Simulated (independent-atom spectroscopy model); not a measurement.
**Ion backscattering of ZnIn₂S₄**

Material: ZnIn₂S₄, density 4.433 g/cm³ (from a cell in the Crystallography Open Database). Calculated for a thin film: kinematic factor at the mean atomic weight, Rutherford cross section in the laboratory frame with L'Ecuyer screening, area = atoms × cross section. Energy loss, isotope splitting and nuclear resonances are left out, resolution is ideal, and atoms about as light as the ion give no peak.

Conditions: 1 MeV ⁴He ions, scattering angle 170°.

| energy (keV) | assignment | relative intensity | kinematic factor | cross section (b/sr) |
| --- | --- | --- | --- | --- |
| 608 | S | 21.0 | 0.6076 | 1.30 |
| 784 | Zn | 18.8 | 0.7840 | 4.66 |
| 871 | In | 100.0 | 0.8707 | 12.4 |

Question: How do the shares of the listed intensity compare with the atomic fractions?

Answer: In: 71.5 % of the intensity, 28.6 % of the atoms; S: 15.0 % of the intensity, 57.1 % of the atoms; Zn: 13.5 % of the intensity, 14.3 % of the atoms. The Rutherford cross section grows roughly as Z².
